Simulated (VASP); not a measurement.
The system is MnSe.

```xyz
2
Lattice="0.0000 2.7343 2.7343 2.7343 0.0000 2.7343 2.7343 2.7343 0.0000" Properties=species:S:1:pos:R:3 pbc="T T T"
Se    2.7343    2.7343    2.7343
Mn    0.0000    0.0000    0.0000
```

The cell is a database's computed one.

```yaml
Program: VASP 6.6.1
Task: single point
Functional: PBE
Potentials_or_basis: VASP PAW PBE potentials, release 64 (Se, Mn_pv)
Cutoff: 520 eV
k_mesh: 8 × 8 × 8
Occupations: fermi-dirac, width 0.05 eV
Spin: collinear spin, ferromagnetic start
Starting_moments: "[0.0, 4.0] μB"
```

On this cell: pressure -2.5 GPa; largest force zero by symmetry; net moment 4.71 μB per cell; site moments Se +0.09; Mn +4.26 μB; band gap on the k mesh none (metal or under the smearing width).

The same run follows on a disturbed copy (atoms moved at random, drawn with an rms of 0.05 Å):

```
Se Mn
1.0
     0.00000    2.73429    2.73429
     2.73429    0.00000    2.73429
     2.73429    2.73429    0.00000
Se Mn
1 1
Direct
  0.49184 0.49305 0.52051
  0.00102 0.01316 0.98315
```

Task: What does the disturbed cell give?

Result: The energy (extrapolated to zero smearing) moves by +8.0 meV/atom; pressure -2.0 GPa; largest force 0.266 eV/Å; net moment 4.71 μB per cell; site moments Se +0.09; Mn +4.26 μB; band gap on the k mesh none (metal or under the smearing width).

Forces on the atoms (eV/Å):
```
Se  -0.101 -0.170  0.177
Mn   0.101  0.170 -0.177
```

Stress tensor (GPa, compression positive):
```
-2.24 -0.02  0.02
-0.02 -1.92  0.03
 0.02  0.03 -1.87
```

Caveats: a cell with one magnetic atom can't hold antiferromagnetic order, which such compounds often take; semilocal functionals often make such compounds metallic where correlation or magnetic order opens a gap, which also shifts bond lengths.

Cost: of two timed runs behind this (PBE single point; inputs of 2 atoms), the shorter needed 49 s of wall time and the longer 6.8 min, on one MPI rank of Intel Xeon Platinum 8488C (Sapphire Rapids). Launch command: `mpirun -np 1 vasp_std > vasp.out`. The hosts were shared with other jobs.
